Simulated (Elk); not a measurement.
An Elk run on BiTe with settings drawn from a wide range, so not all are converged; totals and levels move with the basis, and no second program has checked them. The calculation used Elk 11.2.3 with local patches, DFT, AM05, all-electron APW+lo, Dirac cores, scalar-relativistic bands. Elk's input is in atomic units.

Command: `OMP_NUM_THREADS=1 elk` The run took 44 s on 1 thread of Intel(R) Xeon(R) Platinum 8375C CPU @ 2.90GHz (Ice Lake), with other jobs on the host, peak memory 0.12 GiB.

```
tasks
  0
  110
  115
  21

xctype
  30

rgkmax
  7.5

gmaxvr
  12

lmaxapw
  12

lmaxo
  8

lmaxi
  4

nrmtscf
  2

nempty
  12

epspot
  1e-07

epsengy
  0.0001

maxscl
  60

swidth
  0.001

stype
  0

lradstp
  2

mixtype
  3

hmaxvr
  4

tforce
  .true.

sppath
  './'

avec
  4.51637828595 2.60753221917 6.18404973133
  -4.51637828595 2.60753221917 6.18404973133
  0.00000000000 -5.21506443832 6.18404973133

atoms
  2
  'Bi.in'
  1
  0.500000000000 0.500000000000 0.500000000000   0.000 0.000 0.000
  'Te.in'
  1
  0.000000000000 0.000000000000 0.000000000000   0.000 0.000 0.000

ngridk
  6 6 6

plot1d
  9 30
  0.0000000000 0.0000000000 0.0000000000
  0.5000000000 0.5000000000 0.5000000000
  0.7148050046 0.2851949954 0.5000000000
  0.5000000000 -0.2851949954 0.2851949954
  0.5000000000 0.0000000000 -0.0000000000
  0.0000000000 0.0000000000 0.0000000000
  0.3925974977 -0.3925974977 0.0000000000
  0.6074025023 0.0000000000 0.3925974977
  0.5000000000 -0.0000000000 0.5000000000
```

Muffin-tin radii in the species files: Te 2.21, Bi 2.38 bohr.

The cell is the one relaxed in the Materials Project (mp-1227339), not relaxed further here; entries there can be hypothetical. The listed cell was then made from it by scaling, straining or moving an atom.

Spin–orbit coupling is left out, though it moves levels of the heavy atoms by tenths of an eV or more.

INFO.OUT:

```
┌─────────────────────────┐
│ Elk code version 11.2.3 │
└─────────────────────────┘

All units are atomic (Hartree, Bohr, etc.)

┌─────────────────────────────────────────────────┐
│ Ground-state run starting from atomic densities │
└─────────────────────────────────────────────────┘

Lattice vectors :
   4.516378286       2.607532219       6.184049731
  -4.516378286       2.607532219       6.184049731
   0.000000000      -5.215064438       6.184049731

Reciprocal lattice vectors :
  0.6955999818      0.4016048367      0.3386769501
 -0.6955999818      0.4016048367      0.3386769501
  0.9693585188E-17 -0.8032096735      0.3386769501

Unit cell volume      :    436.9625507
Brillouin zone volume :   0.5676692729

Muffin-tin inner radius fraction :   0.1000000000E-01

Nuclei treated as point charges

Species : 1 (Bi)
 parameters loaded from : Bi.in
 name : bismuth
 nuclear charge    :   -83.00000000
 electronic charge :    83.00000000
 atomic mass :    380947.9285
 muffin-tin radius :    2.380000000
 number of radial points in muffin-tin :   1399
 inner part over the whole radius :   0.9895208011E-02
 number on inner part of muffin-tin    :   1017
 approximate nuclear radius :   0.1052171418E-03
 number of mesh points to nuclear radius :    569
 atomic positions (lattice), magnetic fields (Cartesian) :
  1 :   0.00000000  0.00000000  0.00000000    0.00000000  0.00000000  0.00000000

Species : 2 (Te)
 parameters loaded from : Te.in
 name : tellurium
 nuclear charge    :   -52.00000000
 electronic charge :    52.00000000
 atomic mass :    232600.5708
 muffin-tin radius :    2.210000000
 number of radial points in muffin-tin :   1199
 inner part over the whole radius :   0.9817184522E-02
 number on inner part of muffin-tin    :    865
 approximate nuclear radius :   0.8944870508E-04
 number of mesh points to nuclear radius :    468
 atomic positions (lattice), magnetic fields (Cartesian) :
  1 :   0.50000000  0.50000000  0.50000000    0.00000000  0.00000000  0.00000000

Total number of atoms per unit cell :    2
Total muffin-tin volume :    101.6834393
 ratio of muffin-tin to unit cell volume :   0.2327051578

Spin treatment :
 spin-unpolarised

Number of Bravais lattice symmetries :   12
Number of crystal symmetries         :   12
Crystal has inversion symmetry
Real symmetric eigensolver will be used

k-point grid :      6     6     6
k-point offset :    0.000000000       0.000000000       0.000000000
k-point set is reduced with full crystal symmetry group
Total number of k-points :       32

Muffin-tin radius times maximum |G+k| :    7.500000000
 using average radius
Maximum |G+k| for APW functions       :    3.267973856
Maximum (1/2)|G+k|²                   :    5.339826562
Maximum |G| for potential and density :    12.00000000
Constant for pseudocharge density :    7
 order of it for each species :   14  14
 order of it for pair densities of each species (exact exchange by exxq0 0: 16) :   12  10
Radial integration step length :    2

G-vector grid sizes :     32    32    32
Number of G-vectors :    12827

Maximum angular momentum used for
 APW functions            :   12
 outer part of muffin-tin :    8
 inner part of muffin-tin :    4

Total nuclear charge    :   -135.0000000
Total core charge       :    104.0000000
Total valence charge    :    31.00000000
Total excess charge     :    0.000000000
Total electronic charge :    135.0000000

Effective Wigner radius, rₛ :   0.9176434028

Number of empty states         :     24
Total number of valence states :     40
Total number of core states    :    104

Third-order local-orbitals added for an l without core states : T
Total number of local-orbitals :     30

Exchange-correlation functional :     30     0     0
 Armiento-Mattsson functional, Phys. Rev. B 72, 85108 (2005)
 gradient requirement :    1
 generalised gradient approximation (GGA)

Smearing type :    0
 Gaussian
Smearing width :   0.1000000000E-02
Effective electronic temperature (K) :    315.7750248

Mixing type :    3
 Broyden mixing, J. Phys. A: Math. Gen. 17, L317 (1984)

Kohn-Sham potential initialised from atomic data

┌──────────────────────────────┐
│ Self-consistent loop started │
└──────────────────────────────┘

┌─────────────────┐
│ Loop number : 1 │
└─────────────────┘

Energies :
 Fermi                       :     0.16294274492362
 sum of occupied eigenvalues :     -17499.245993123
 electron kinetic            :      32404.908653922
 core electron kinetic       :      32089.347132395
 Coulomb                     :     -60209.387635739
 Coulomb potential           :     -49159.333889658
 nuclear-nuclear             :     -2220.2067831624
 electron-nuclear            :     -66850.575462633
 Hartree                     :      8861.3946100568
 Madelung                    :     -35629.720690910
 xc potential                :     -744.82075738683
 exchange                    :     -545.31980058457
 correlation                 :     -12.886731224724
 electron entropic           :    -0.25094926263266E-04
 total energy                :     -28362.685538722

Density of states at Fermi energy :    50.18985253
 (states/Hartree/unit cell)

Estimated indirect band gap :   0.2859243589E-02
 from k-point 20 to k-point 19
Estimated direct band gap   :   0.1347961700E-01
 at k-point 30

Charges :
 core                        :    104.0000000
 valence                     :    31.00000000
 interstitial                :    6.386608328
 muffin-tins (core leakage)
  species : 1 (Bi)
   atom 1                    :    79.91522261     (  0.5584779375E-02)
  species : 2 (Te)
   atom 1                    :    48.69816906     (  0.3621168470E-02)
 total in muffin-tins        :    128.6133917
 total calculated charge     :    134.9907780
 total charge                :    135.0000000
 error                       :   0.9222015120E-02

┌─────────────────┐
│ Loop number : 2 │
└─────────────────┘

Energies :
 Fermi                       :     0.16373320781606
 sum of occupied eigenvalues :     -17499.193133458
 electron kinetic            :      32400.960472194
 core electron kinetic       :      32086.231702738
 Coulomb                     :     -60209.432774566
 Coulomb potential           :     -49159.303123806
 nuclear-nuclear             :     -2220.2067831624
 electron-nuclear            :     -66850.695867992
 Hartree                     :      8861.4698765880
 Madelung                    :     -35629.781212663
 xc potential                :     -740.85048184493
 exchange                    :     -545.32145919854
 correlation                 :     -12.886765340169
 electron entropic           :    -0.25079662462879E-04
 total energy                :     -28366.680551991

Density of states at Fermi energy :    50.15932493
 (states/Hartree/unit cell)

Estimated indirect band gap :   0.2869621699E-02
 from k-point 20 to k-point 19
Estimated direct band gap   :   0.1347039961E-01
 at k-point 30

Charges :
 core                        :    104.0000000
 valence                     :    31.00000000
 interstitial                :    6.385928164
 muffin-tins (core leakage)
  species : 1 (Bi)
   atom 1                    :    79.91683928     (  0.5581804626E-02)
  species : 2 (Te)
   atom 1                    :    48.69723256     (  0.3620260425E-02)
 total in muffin-tins        :    128.6140718
 total calculated charge     :    134.9907819
 total charge                :    135.0000000
 error                       :   0.9218131311E-02

RMS change in Kohn-Sham potential (target) :    1.128473275     (  0.1000000000E-06)
Absolute change in total energy (target)   :    3.995013269     (  0.1000000000E-03)

[... loops left out ...]

┌──────────────────┐
│ Loop number : 14 │
└──────────────────┘

Energies :
 Fermi                       :     0.25717367083094
 sum of occupied eigenvalues :     -17489.507799925
 electron kinetic            :      32407.796274720
 core electron kinetic       :      32090.357375132
 Coulomb                     :     -60211.509605904
 Coulomb potential           :     -49157.693016527
 nuclear-nuclear             :     -2220.2067831624
 electron-nuclear            :     -66856.414311333
 Hartree                     :      8865.1114885916
 Madelung                    :     -35632.663097641
 xc potential                :     -739.61105811854
 exchange                    :     -545.40499742688
 correlation                 :     -12.888739876442
 electron entropic           :    -0.24993961409891E-04
 total energy                :     -28362.007093481

Density of states at Fermi energy :    49.98792282
 (states/Hartree/unit cell)

Estimated indirect band gap :   0.3031169371E-02
 from k-point 20 to k-point 19
Estimated direct band gap   :   0.1350468917E-01
 at k-point 30

Charges :
 core                        :    104.0000000
 valence                     :    31.00000000
 interstitial                :    6.325338153
 muffin-tins (core leakage)
  species : 1 (Bi)
   atom 1                    :    80.00116715     (  0.5397680026E-02)
  species : 2 (Te)
   atom 1                    :    48.67349469     (  0.3525763778E-02)
 total in muffin-tins        :    128.6746618
 total calculated charge     :    134.9910607
 total charge                :    135.0000000
 error                       :   0.8939314297E-02

RMS change in Kohn-Sham potential (target) :   0.6681269309E-07 (  0.1000000000E-06)
Absolute change in total energy (target)   :   0.4850044206E-06 (  0.1000000000E-03)

Convergence targets achieved

┌──────────────────┐
│ Loop number : 15 │
└──────────────────┘

Energies :
 Fermi                       :     0.25717364718455
 sum of occupied eigenvalues :     -17489.507804462
 electron kinetic            :      32407.796273855
 core electron kinetic       :      32090.357375953
 Coulomb                     :     -60211.509608586
 Coulomb potential           :     -49157.693020349
 nuclear-nuclear             :     -2220.2067831624
 electron-nuclear            :     -66856.414312808
 Hartree                     :      8865.1114873837
 Madelung                    :     -35632.663098412
 xc potential                :     -739.61105796840
 exchange                    :     -545.40499741601
 correlation                 :     -12.888739875282
 electron entropic           :    -0.24993960542482E-04
 total energy                :     -28362.007097017

Density of states at Fermi energy :    49.98792108
 (states/Hartree/unit cell)

Estimated indirect band gap :   0.3031175557E-02
 from k-point 20 to k-point 19
Estimated direct band gap   :   0.1350470562E-01
 at k-point 30

Charges :
 core                        :    104.0000000
 valence                     :    31.00000000
 interstitial                :    6.325338216
 muffin-tins (core leakage)
  species : 1 (Bi)
   atom 1                    :    80.00116711     (  0.5397679838E-02)
  species : 2 (Te)
   atom 1                    :    48.67349467     (  0.3525763793E-02)
 total in muffin-tins        :    128.6746618
 total calculated charge     :    134.9910607
 total charge                :    135.0000000
 error                       :   0.8939314128E-02

┌──────────────────────────────┐
│ Self-consistent loop stopped │
└──────────────────────────────┘

Warning : core states of species 1 leak from the muffin-tin :   0.5397679838E-02

Warning : core states of species 2 leak from the muffin-tin :   0.3525763793E-02

Wrote STATE.OUT

Warning : forces can be off the total's slope at a low rgkmax or by a GGA

Forces :
 species :    1 (Bi)
  atom :    1
   Hellmann-Feynman          :     0.00000000    0.00000000    0.00000000
   IBS                       :     0.00000000   -0.00000000   -0.00000000
   total force               :     0.00000000    0.00000000    0.00000000
   total magnitude           :     0.00000000
 species :    2 (Te)
  atom :    1
   Hellmann-Feynman          :    -0.00000000    0.00000000    0.00000000
   IBS                       :     0.00000000    0.00000000   -0.00000000
   total force               :     0.00000000    0.00000000   -0.00000000
   total magnitude           :     0.00000000
```

Elk prints its gap estimates for metals too, where they mean nothing.
